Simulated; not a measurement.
## SiC (Moissanite): the effect of functional

SiC (Moissanite):

```xyz
4
Lattice="3.0760 0.0000 0.0000 -1.5380 2.6639 0.0000 0.0000 0.0000 5.0480" Properties=species:S:1:pos:R:3 pbc="T T T"
Si    1.5380    0.8880    2.5240
Si    0.0000    1.7759    0.0000
C     1.5380    0.8880    4.4675
C     0.0000    1.7759    1.9435
```

Alike in all runs:

```yaml
Program: an electronic-structure code
Task: band structure
Potentials_or_basis: all-electron LAPW, scalar-relativistic
Basis_error_allowed: 0.002 eV/atom
k_mesh: 10 × 10 × 5
Occupations: fermi-dirac, width 0.05 eV
Spin: no spin polarisation
```

| functional | cutoff | gap on the mesh (eV) | pressure (GPa) | largest force (eV/Å) |
| --- | --- | --- | --- | --- |
| PBE | 325 eV (chosen from the basis error) | ? | ? | ? |
| LDA | 327 eV (chosen from the basis error) | 2.37 | -4.0 | 0.73 |
| PBEsol | 325 eV (chosen from the basis error) | 2.33 | 0.2 | 0.75 |
| r2SCAN | 325 eV (chosen from the basis error) | 2.86 | 0.2 | 0.77 |

What does the run with functional PBE give?

gap on the mesh 2.48 eV; pressure 3.7 GPa; largest force 0.75 eV/Å.

Caveats: the mesh misses the band edges, which the band path finds closer together.

Wall-clock times with 4 atoms in the input: PBE band structure, 14 s; LDA band structure, 14 s; PBEsol band structure, 14 s; r2SCAN band structure, 16 s. They ran on 2 threads of Arm Neoverse V1. The times give a sense of scale, and aren't a controlled comparison. The hosts were shared, so the times are rough. The program was a development build.
